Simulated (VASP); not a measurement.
## From VASP inputs to the unnamed code: SrCd₂P₂ (strained database structure)

INCAR

```
NBANDS = 30
NELM = 120
LREAL = .FALSE.
NSW = 0
PREC = Accurate
ISIF = 2
IBRION = -1
ISMEAR = -1
GGA = PE
SIGMA = 0.02
LCHARG = .FALSE.
EDIFF = 1E-7
LASPH = .TRUE.
LWAVE = .FALSE.
ENCUT = 520
```

KPOINTS

```
KPOINTS created by Atomic Simulation Environment
0
Gamma
12 12 4
0 0 0
```

KPOINTS_OPT

```
special points
6
Reciprocal
0.0000000000 0.0000000000 0.0000000000 1
0.5000000000 0.0000000000 0.0000000000 1
0.3333333333 0.3333333333 0.0000000000 1
0.0000000000 0.0000000000 0.5000000000 1
0.5000000000 0.0000000000 0.5000000000 1
0.3333333333 0.3333333333 0.5000000000 1
```

POSCAR

```
Sr Cd P
 1.0000000000000000
     4.1680742729047617   -0.0000000000288675    0.0000000000000000
    -2.0840371364273809    3.6096582052103106    0.0000000000000000
     0.0000000000000000    0.0000000000000000    7.2999999182000002
 Sr  Cd  P
   1   2   2
Cartesian
 -0.0000000000000000 -0.0000000000000000 -0.0000000000000000
  0.0000000000166665  2.4064388034639177  4.6094387196296500
  2.0840371364607146  1.2032194017175248  2.6905611985703506
  2.0840371364607146  1.2032194017175248  5.4659456800296278
  0.0000000000166665  2.4064388034639177  1.8340542381703719
```

VASP ran with the recommended PBE PAW datasets (44 valence electrons in the cell).

Problem. Write an unnamed-code input for this cell and level of theory.

Solution. 

```yaml
crystal:
  lattice:
    - [4.1680742729, 0.0, 0.0]
    - [-2.0840371364, 3.6096582052, 0.0]
    - [0.0, 0.0, 7.2999999182]
  atoms:
    - { symbol: Sr, position: [0.0, 0.0, 0.0] }
    - { symbol: Cd, position: [0.3333333333, 0.6666666667, 0.6314299687] }
    - { symbol: Cd, position: [0.6666666667, 0.3333333333, 0.3685700313] }
    - { symbol: P, position: [0.6666666667, 0.3333333333, 0.7487596906] }
    - { symbol: P, position: [0.3333333333, 0.6666666667, 0.2512403094] }
kpoints:
  mp_grid: { grid: [12, 12, 4] }
  band_path:
    path:
      - [0.0, 0.0, 0.0]
      - [0.5, 0.0, 0.0]
      - [0.3333333333, 0.3333333333, 0.0]
      - [0.0, 0.0, 0.5]
      - [0.5, 0.0, 0.5]
      - [0.3333333333, 0.3333333333, 0.5]
    npoints: 1
hamiltonian:
  xc: pbe
scf:
  occupations: { method: fermi_dirac, width: 0.02 }
  n_extra_bands: 5
output:
  forces: true
  stress: true
  eigenvalues: true
```

Other inputs would serve too.

```csv
,VASP,unnamed code
gap between bands v and c,0.88 eV,0.87 eV
least direct gap,0.88 eV,0.87 eV
pressure,7.8 GPa,7.5 GPa
largest force,0.15 eV/Å,0.13 eV/Å
```

Datasets and cutoffs are each program's own. VASP's cell holds 44 valence electrons and the unnamed code's 60. The unnamed code's stress includes a Pulay correction; VASP's doesn't.

Cost: the PBE single point behind this (5 atoms in its input) took 3.4 min of wall time on one MPI rank of Intel Xeon Platinum 8488C. The command was `mpirun -np 1 vasp_std`. The host was shared, so the time is rough.
